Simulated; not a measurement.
Cs2InAgCl6:

```
CELL_PARAMETERS angstrom
0.00000 5.23450 5.23450
5.23450 0.00000 5.23450
5.23450 5.23450 0.00000
ATOMIC_POSITIONS crystal
Cs 0.75000 0.75000 0.75000
Cs 0.25000 0.25000 0.25000
In 0.00000 0.00000 0.00000
Ag 0.50000 0.50000 0.50000
Cl 0.76021 0.76021 0.23979
Cl 0.23979 0.23979 0.76021
Cl 0.76021 0.23979 0.76021
Cl 0.23979 0.76021 0.76021
Cl 0.23979 0.76021 0.23979
Cl 0.76021 0.23979 0.23979
```

Base run:

- Program: an electronic-structure code
- Functional: LDA
- Potentials or basis: built-in PAW
- Cutoff: 420 eV (not typed: the program's choice for these potentials)
- k mesh: 4 × 4 × 4
- Occupations: fermi-dirac, width 0.05 eV
- Spin: no spin polarisation

Its results: band gap on the k mesh 0.90 eV, direct; pressure -2.2 GPa; largest force 0.313 eV/Å.

The run is repeated on the same cell with these changes: functional from LDA to PBE. What comes out?

Band gap on the k mesh 1.18 eV, direct; pressure 2.1 GPa; largest force 0.352 eV/Å.

PBE binds less tightly than LDA, so the same cell stands under more pressure.

Caveats: spin-orbit coupling is left out, which moves the levels of the heavy elements; the PAW data sets come from PBE, with cores solved anew for the run's functional, which leaves a small shift of forces and pressure (some runs).

Wall time of the runs with 10 atoms in the input: PBE band structure, 19 s; LDA band structure, 20 s. They ran on 4 threads of Arm Neoverse V1. Launch command: `dft run input.yaml --threads 4 --pin off --max-ram 11264MiB --backend cpu --events-out ev --progress --plain --runs-dir out`. The times give a sense of scale, and aren't a controlled comparison. The hosts were shared, and the program was a development build.
